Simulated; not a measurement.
# Cu3N (Pm-3m): settings compared

Aim: see how the results for Cu3N move with the level of theory and the settings. Levels: revPBE, PBEsol. Tasks: band structure, Born charges and dielectric tensor.

Everything below comes from runs of the program. Logs are shortened: lines on timing, memory, paths and dates and some standing lists are left out, and cuts for length are marked.

## 1. The structure

It takes space group Pm-3m (No. 221, cubic). The conventional cell has a = 3.807 Å, b = 3.807 Å, c = 3.807 Å, α = 90.00°, β = 90.00°, γ = 90.00°. Cu (site symmetry 4/mmm) has 2 N at 1.90 Å as nearest neighbours. N (site symmetry m-3m) has 6 Cu at 1.90 Å as nearest neighbours.

## 2. Band structure, revPBE

Contents of input.yaml:

```yaml
crystal:
  lattice:
    - [3.807, 0.0, 0.0]
    - [0.0, 3.807, 0.0]
    - [0.0, 0.0, 3.807]
  atoms:
    - { symbol: Cu, position: [0.0, 0.0, 0.5] }
    - { symbol: Cu, position: [0.0, 0.5, 0.0] }
    - { symbol: Cu, position: [0.5, 0.0, 0.0] }
    - { symbol: "N", position: [0.0, 0.0, 0.0] }
hamiltonian:
  xc: revpbe
  pseudopotentials: { kind: paw }
kpoints:
  mp_grid: { grid: [7, 7, 7] }
  band_path:
    path:
      - [[0.0, 0.0, 0.0], [0.0, 0.5, 0.0], [0.5, 0.5, 0.0], [0.0, 0.0, 0.0], [0.5, 0.5, 0.5], [0.0, 0.5, 0.0]]
      - [[0.5, 0.5, 0.0], [0.5, 0.5, 0.5]]
    npoints: 14
scf:
  occupations: { method: fermi_dirac, width: 0.05 }
  n_extra_bands: 10
output:
  forces: true
  stress: true
  eigenvalues: true
  fatbands: false
```

Potentials or basis: built-in PAW.

The run is started by

```sh
dft run input.yaml --threads 2 --pin off --max-ram 5632MiB --backend cpu --events-out ev --progress --plain --runs-dir out
```

The program printed:

```text
Warning: RAYON_NUM_THREADS=2 ignored (pool sized by the plan → 2); use --threads N
scf.n_extra_bands = 10 over 31 filled bands (N_el = 62.0): the run solves 41 bands
Engine: dft, x86_64-unknown-linux-gnu
Pseudopotentials: kind: paw
Pseudopotential: Cu, paw, valence charge 19, recommended cutoff 420 eV (normal), Cu.paw
Pseudopotential: N, paw, valence charge 5, recommended cutoff 420 eV (normal), N.paw
Functional definition: revPBE
  parameter kappa = 1.245
  parameter beta = 0.06672455060314922
  exchange = pbe_x(kappa = kappa, mu = beta*pi^2/3)
  correlation = pbe_c(beta = beta)
Crystal: 4 atoms, lattice volume = 55.176 Å³
Basis set: ecut = 420 eV, 1045 PW (Γ), exchange–correlation on 54×54×54 points (8 copies of the dense FFT grid, shifted against one another)
Bands: 41, of which v1, the nominal top of the filled ones, is band 31 counted from 1 (30 counted from 0)
Symmetry: 48 space group operations
Space group: Pm-3m (ITA 221), of the structure as read, at distance tolerance 3.8e-5 Å
k-points: 20 of 343
Non-local potential: Cu, projectors of the file, l = 0: 3, l = 1: 2, l = 2: 3, l = 3: 1
Non-local potential: N, projectors of the file, l = 0: 2, l = 1: 2, l = 2: 1
PAW form: soft (Blöchl's): semilocal exchange-correlation on the pseudo side does not see the compensation charge
PAW frozen core: Cu, regenerated for the run's functional, and the local potential with it (the file was generated under x = pbe(κ = 0.804, μ = 0.2195149727645171), c = pbe(β = 0.06672455060314922))
PAW frozen core: N, regenerated for the run's functional, and the local potential with it (the file was generated under x = pbe(κ = 0.804, μ = 0.2195149727645171), c = pbe(β = 0.06672455060314922))
PAW one-centre angular grid: Cu, 590 points (default); XC on 64 Gauss nodes
PAW one-centre angular grid: N, 110 points (default); XC on 64 Gauss nodes
Initial density: superposition of atomic densities (neutral atoms: chi_scale 0, normalization atom), corrected by the library's trained network
Initial wavefunctions: pseudopotential atomic-orbital guess
Functional: x = revpbe(κ = 1.245, μ = 0.2195149727645171), c = pbe(β = 0.06672455060314922)
SCF iter   1: F=—  HF=-20270.545574 eV  |F-HF|=—  |Δ(HF+E_count)|=         —  Δρ=8.97e-3  dr2=2.41e-2  ethr=1.77e-3  ⟨swp⟩=5.8  Hψ=3028  notcnv=0  defer=14
preconditioner: auto → Resta (q_TF=auto, 2.782 Å⁻¹)  ε∞=7.7  [insulator: Δε(μ)=1.009 eV  Ē_g=11.876 eV  σ=0.050 eV  W_gap=1.00  n_scr=18 (ndim 8)  ℏωp=30.8 eV  f_vac=0.120  D(μ)=0.00/eV (n_scr^D=0)  ε∞_Penn≈7.7]
SCF iter   2: F=—  HF=-20270.545098 eV  |F-HF|=—  |Δ(HF+E_count)|=   4.76e-4  Δρ=5.79e-3  dr2=9.40e-3  ethr=3.89e-5  ⟨swp⟩=2.1  Hψ=1515  notcnv=0  defer=58
SCF iter   3: F=—  HF=-20270.541719 eV  |F-HF|=—  |Δ(HF+E_count)|=   3.38e-3  Δρ=1.70e-3  dr2=7.47e-4  ethr=1.52e-5  ⟨swp⟩=2.2  Hψ=1266  notcnv=0  defer=58
SCF iter   4: F=—  HF=-20270.541768 eV  |F-HF|=—  |Δ(HF+E_count)|=   4.86e-5  Δρ=3.72e-4  dr2=3.57e-5  ethr=1.21e-6  ⟨swp⟩=2.1  Hψ=990  notcnv=0  defer=58
SCF iter   5: F=—  HF=-20270.541773 eV  |F-HF|=—  |Δ(HF+E_count)|=   5.51e-6  Δρ=2.46e-4  dr2=1.92e-5  ethr=5.76e-8  ⟨swp⟩=2.0  Hψ=1122  notcnv=0  defer=58
SCF iter   6: F=—  HF=-20270.541785 eV  |F-HF|=—  |Δ(HF+E_count)|=   1.13e-5  Δρ=3.99e-5  dr2=6.61e-7  ethr=3.09e-8  ⟨swp⟩=2.0  Hψ=1084  notcnv=0  defer=58
SCF iter   7: F=—  HF=-20270.541786 eV  |F-HF|=—  |Δ(HF+E_count)|=   1.32e-6  Δρ=2.23e-5  dr2=2.59e-7  ethr=1.61e-10  ⟨swp⟩=9.1  Hψ=3880  notcnv=0
SCF iter   8: F=-20270.541786 eV  HF=-20270.541786 eV  |F-HF|=2.88e-8  |Δ(HF+E_count)|=   5.01e-7  Δρ=4.23e-6  dr2=1.70e-8  ethr=1.61e-10  ⟨swp⟩=4.0  Hψ=3057  notcnv=0
SCF 1 converged in 8 iterations: F = -20270.541786 eV  dr2 = 1.70e-8
NSCF: frozen V_eff on 86 k-points
SCF converged after 8 iterations
Free energy (F): -20270.541786 eV
Harris-Foulkes:  -20270.541786 eV  (|F-HF|=2.88e-8)
Internal energy: -20270.541778 eV  (E = F + TS)
E sigma→0 (E₀):  -20270.541782 eV
Entropy (-TS):   -0.000009 eV (-0.002 meV/atom)
Fermi energy:    11.648215 eV
--- Per-component energies (eV) ---
  E_band       = -1379.725222
  E_kinetic    = 1027.781930
  E_local      = -15425.965173  (includes V_loc(G=0)·N_el)
  E_nonlocal   = 1224.924280
  E_hartree    = 6799.523622
  E_xc         = -325.673317
  E_vxc        = -418.431653  (∫ρ·V_xc dr)
  E_paw        = -5135.968787  (= ΣΔE_a)
  E_vpaw       = -1387.078683  (= ΣTr[D̂ρ^β])
  E_aug_tail   = 0.001035  (compensation charges beyond the density's cutoff)
  E_ewald      = -8435.061658
  E_core_change = -0.103709  (= ΣΔE_core)
  E_smearing   = -0.000009  (= −TS)
  E_closure    = 0.000000  (closes the sum)
  Σ components = -20270.541786   (vs F -20270.541786, Δ=0.00e0)
--- Forces (eV/Å), atoms counted from 1 ---
  atom   1  Cu     0.00000000     0.00000000     0.00000000
  atom   2  Cu     0.00000000     0.00000000     0.00000000
  atom   3  Cu     0.00000000    -0.00000000     0.00000000
  atom   4  N     -0.00000000     0.00000000     0.00000000
  max |Σ_I F_I| component: 1.03e-28 eV/Å
--- Stress (GPa, compression-positive) ---
        4.645010      -0.000000       0.000000
       -0.000000       4.645010       0.000000
        0.000000       0.000000       4.645010
  P = ⅓ Tr σ = 4.6450 GPa (46.450 kbar)
--- Band table (eV; the first three rows and the last of 20) ---
  k-point 0: bands = ["-101.3098", "-101.3030", "-101.3030", "-58.8353", "-58.8353", "-58.8353", "-58.5409", "-58.5409", "-58.5409", "-58.5372", "-58.5372", "-58.5372", "-5.6036", "6.0946", "6.5395", "6.5395", "6.5395", "7.4969", "7.4969", "7.4969", "7.9172", "7.9172", "8.8443", "8.8443", "9.0363", "9.0363", "9.0363", "9.5632", "9.5632", "9.5632", "9.6123", "12.3903", "16.6910", "16.6910", "17.9869", "17.9869", "17.9869", "23.6477", "23.6477", "23.6477", "24.0883"]
  k-point 1: bands = ["-101.3095", "-101.3033", "-101.3031", "-58.8352", "-58.8352", "-58.8351", "-58.5412", "-58.5408", "-58.5408", "-58.5375", "-58.5375", "-58.5373", "-5.5301", "5.6789", "6.3366", "6.3366", "6.4265", "7.5179", "7.6957", "7.6957", "7.9288", "8.0030", "8.8460", "9.0145", "9.0382", "9.0382", "9.0915", "9.5616", "9.5633", "9.6199", "9.6199", "12.6134", "15.8297", "16.8149", "18.0836", "18.0836", "19.0125", "22.5360", "22.8073", "22.8073", "24.6701"]
  k-point 2: bands = ["-101.3087", "-101.3041", "-101.3031", "-58.8349", "-58.8349", "-58.8345", "-58.5419", "-58.5405", "-58.5405", "-58.5381", "-58.5381", "-58.5374", "-5.3551", "4.6216", "6.0323", "6.0323", "6.8071", "7.5675", "7.9227", "7.9669", "7.9669", "8.2279", "8.8477", "8.9631", "9.0422", "9.0422", "9.1514", "9.4193", "9.5635", "9.7806", "9.7806", "12.9462", "14.9790", "17.2081", "18.3241", "18.3241", "20.7239", "20.7244", "21.5608", "21.5608", "25.8713"]
  k-point 19: bands = ["-101.3055", "-101.3052", "-101.3052", "-58.8705", "-58.8157", "-58.8157", "-58.5556", "-58.5554", "-58.5554", "-58.5244", "-58.5244", "-58.5243", "-4.3711", "3.6458", "3.6458", "3.6616", "7.8033", "8.3390", "8.3650", "8.3650", "8.4226", "8.4226", "8.4545", "9.1912", "9.1912", "9.3836", "9.3836", "9.5282", "10.5646", "11.1406", "11.1406", "12.7168", "12.7168", "12.8849", "17.9611", "18.7371", "19.2742", "19.2742", "22.8584", "28.1705", "28.1705"]
```

Run time: 7.2 s. Hardware: 2 threads of Intel Xeon at 2.50GHz (Skylake/Cascade Lake), shared host; peak memory 0.38 GiB.

Results:

```
Free energy             : -20270.5418 eV
Pressure                : 4.6 GPa
Band gap along the path : 0.18 eV, indirect (least direct gap 0.71 eV)
```

Levels at the corners of the path, in eV from the valence-band top:
| point | band 28 | band 29 | band 30 | band 31 | band 32 | band 33 | band 34 | band 35 |
| --- | --- | --- | --- | --- | --- | --- | --- | --- |
| Γ | -1.83 | -1.83 | -1.83 | -1.78 | 1.00 | 5.30 | 5.30 | 6.60 |
| X | -2.17 | -1.83 | -1.42 | -1.42 | 1.56 | 3.34 | 6.80 | 7.21 |
| M | -2.14 | -1.07 | -1.07 | -0.70 | 0.18 | 3.56 | 4.83 | 4.83 |
| Γ | -1.83 | -1.83 | -1.83 | -1.78 | 1.00 | 5.30 | 5.30 | 6.60 |
| R | -1.86 | 0.00 | 0.00 | 0.00 | 0.78 | 0.78 | 0.78 | 6.16 |
| X | -2.17 | -1.83 | -1.42 | -1.42 | 1.56 | 3.34 | 6.80 | 7.21 |
| M | -2.14 | -1.07 | -1.07 | -0.70 | 0.18 | 3.56 | 4.83 | 4.83 |
| R | -1.86 | 0.00 | 0.00 | 0.00 | 0.78 | 0.78 | 0.78 | 6.16 |

Caveat: the PAW data sets come from PBE, with cores solved anew for the run's functional, which leaves a small shift of forces and pressure.

## 3. Born charges and dielectric tensor, PBEsol

Contents of input.yaml:

```yaml
crystal:
  lattice:
    - [3.807, 0.0, 0.0]
    - [0.0, 3.807, 0.0]
    - [0.0, 0.0, 3.807]
  atoms:
    - { symbol: Cu, position: [0.0, 0.0, 0.5] }
    - { symbol: Cu, position: [0.0, 0.5, 0.0] }
    - { symbol: Cu, position: [0.5, 0.0, 0.0] }
    - { symbol: "N", position: [0.0, 0.0, 0.0] }
hamiltonian:
  xc: pbesol
  pseudopotentials: { kind: paw }
kpoints:
  mp_grid: { grid: [7, 7, 7] }
scf:
  occupations: { method: fixed }
output:
  eigenvalues: true
dielectric:
  method: response
```

Potentials or basis: built-in PAW.

The run is started by

```sh
dft run input.yaml --threads 2 --pin off --max-ram 5632MiB --backend cpu --events-out ev --progress --plain --runs-dir out
```

The program printed:

```text
Warning: RAYON_NUM_THREADS=2 ignored (pool sized by the plan → 2); use --threads N
[... 4 set-up lines as earlier in the session ...]
Functional definition: PBEsol
  exchange = pbesol_x
  correlation = pbesol_c
Crystal: 4 atoms, lattice volume = 55.176 Å³
Basis set: ecut = 420 eV, 1045 PW (Γ), exchange–correlation on 54×54×54 points (8 copies of the dense FFT grid, shifted against one another)
Bands: 38, of which v1, the nominal top of the filled ones, is band 31 counted from 1 (30 counted from 0)
[... 1 set-up line as earlier in the session ...]
k-points: 40 of 343 (irreducible under 8 space group operations, time reversal used)
[... 6 set-up lines as earlier in the session ...]
[... 61 lines left out ...]
--- Dielectric response (ions clamped): 3 representative field directions + reference, inside a basis on a mesh of 1000 k-points (Σ response iterations 15) ---
  ε∞ (high-frequency dielectric tensor):
       14.357827     0.000000    -0.000000
        0.000000    14.357827     0.000000
       -0.000000     0.000000    14.357827
  Born effective charges Z* (e; rows j = field, columns β = displacement):
    site 0:
        -0.01361   -0.00000   -0.00000
         0.00000   -0.01361    0.00000
         0.00000    0.00000    1.45003
    site 1:
        -0.01361   -0.00000   -0.00000
        -0.00000    1.45003    0.00000
        -0.00000    0.00000   -0.01361
    site 2:
         1.45003    0.00000    0.00000
         0.00000   -0.01361    0.00000
        -0.00000    0.00000   -0.01361
    site 3:
        -1.42281   -0.00000   -0.00000
        -0.00000   -1.42281   -0.00000
        -0.00000    0.00000   -1.42281
  Z* charge neutrality: 5.452e-4 e pre-enforcement
  solved inside a basis spanned on kpoints, on 10×10×10 k-points transformed towards the longest dipole: ε∞ is read to err by 5.0e-2, Z* by 2.0e-2 e (field_mesh: kpoints solves on kpoints); Z* is corrected for what the basis lacks
```

Run time: 56 s. Hardware: 2 threads of Intel Xeon at 2.50GHz (Skylake/Cascade Lake), shared host; peak memory 0.65 GiB.

Results:

| Property | Result |
| --- | --- |
| Free energy | -20143.6531 eV |
| Band gap on the k mesh | 0.94 eV, indirect (least direct gap 1.32 eV) |
| Electronic dielectric tensor (diagonal) | 14.36 |
| Born charges (mean of the diagonal) | Cu +0.47; N -1.42 e |

Electronic dielectric tensor:
```
14.36  0.00  0.00
 0.00 14.36  0.00
 0.00  0.00 14.36
```

Born effective charge tensors (e):
atom 1, Cu
```
-0.01  0.00  0.00
 0.00 -0.01  0.00
 0.00  0.00  1.45
```
atom 2, Cu
```
-0.01  0.00  0.00
 0.00  1.45  0.00
 0.00  0.00 -0.01
```
atom 3, Cu
```
 1.45  0.00  0.00
 0.00 -0.01  0.00
 0.00  0.00 -0.01
```
atom 4, N
```
-1.42  0.00  0.00
 0.00 -1.42  0.00
 0.00  0.00 -1.42
```

Caveat: odd divisions of the mesh miss points on the zone boundary, where band edges often lie, so the gap on the mesh can be too wide; the PAW data sets come from PBE, with cores solved anew for the run's functional, which leaves a small shift of forces and pressure.
